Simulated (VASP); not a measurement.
ScF3:

```
Sc F
1.0
     4.01245    0.00000    0.00000
     0.00000    4.01245    0.00000
     0.00000    0.00000    4.01245
Sc F
1 3
Cartesian
  0.0000 0.0000 0.0000
  0.0000 0.0000 2.0062
  0.0000 2.0062 0.0000
  2.0062 0.0000 0.0000
```

Base run:

| Item | Value |
| --- | --- |
| Program | VASP 6.6.1 |
| Functional | revTPSS |
| Potentials or basis | VASP PAW PBE potentials, release 64 (Sc_sv, F) |
| Cutoff | 520 eV |
| k mesh | 7 × 7 × 7 |
| Occupations | fermi-dirac, width 0.05 eV |
| Spin | no spin polarisation |

Its results: band gap on the k mesh 6.66 eV, indirect (least direct gap 7.15 eV).

The run is repeated on the same cell with these changes: functional from revTPSS to TB-mBJ; further incar settings from ALGO = Normal; EDIFF = 1e-06 to ALGO = Normal; EDIFF = 1e-06; NBANDS = 24. What comes out?

Band gap on the k mesh 7.96 eV, indirect (least direct gap 8.38 eV).

Wall-clock times with 4 atoms in the input: TB-mBJ band structure, 4.2 min; revTPSS band structure, 6 min. They ran on one MPI rank of Intel Xeon Platinum 8488C (Sapphire Rapids). This isn't a like-for-like benchmark. The hosts were shared with other jobs.
